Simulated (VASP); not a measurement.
Runs of VASP 6.6.1 on W. The structure is cubic, space group Im-3m (No. 229). Conventional cell: a = 3.165 Å, b = 3.165 Å, c = 3.165 Å, α = 90.00°, β = 90.00°, γ = 90.00°. W (site symmetry m-3m) is surrounded by 8 W at 2.74 Å. 

```csv
task,cell,gap on the mesh (eV),pressure (GPa)
single point,a relaxed cell with its volume scaled by 0.91,none,35.6
relaxation of cell and atoms,relaxed,none,0.0
single point,a relaxed cell with its volume scaled by 1.09,none,(a)
single point,a relaxed cell with its volume scaled by 1.03,none,-8.5
single point,"Im-3m, 16.06 Å³/atom",none,0.0
```

Alike in all rows: level PBE; potentials or basis VASP PAW PBE potentials, release 64 (W_sv); no spin polarisation; k mesh 6 × 6 × 6; cutoff (eV) 520; smearing gaussian 0.1 eV; the mesh is coarse, so values aren't converged.

Task: Fill in the values left out.

Result: (a) -22.0.

Caveats: all runs use coarse meshes; the pressure on the cell as given is tens of GPa (some runs); so large a pressure means that the cell lies far from this level's equilibrium, or that cutoff or potentials fall short (some runs).

A k mesh can miss the band edges, and the runs leave out spin-orbit coupling on W.

A gap of «none» marks a metal or a gap under the smearing width.

Wall times: PBE single point (4 runs), 8.4 to 10 s each; PBE cell relaxation, 14 s. They ran on one MPI rank of Intel Xeon Platinum 8559C (Emerald Rapids). Launch command: `mpirun -np 1 vasp_std > vasp.out`. The times give a sense of scale, and aren't a controlled comparison. The hosts were shared with other jobs, which can slow a run.
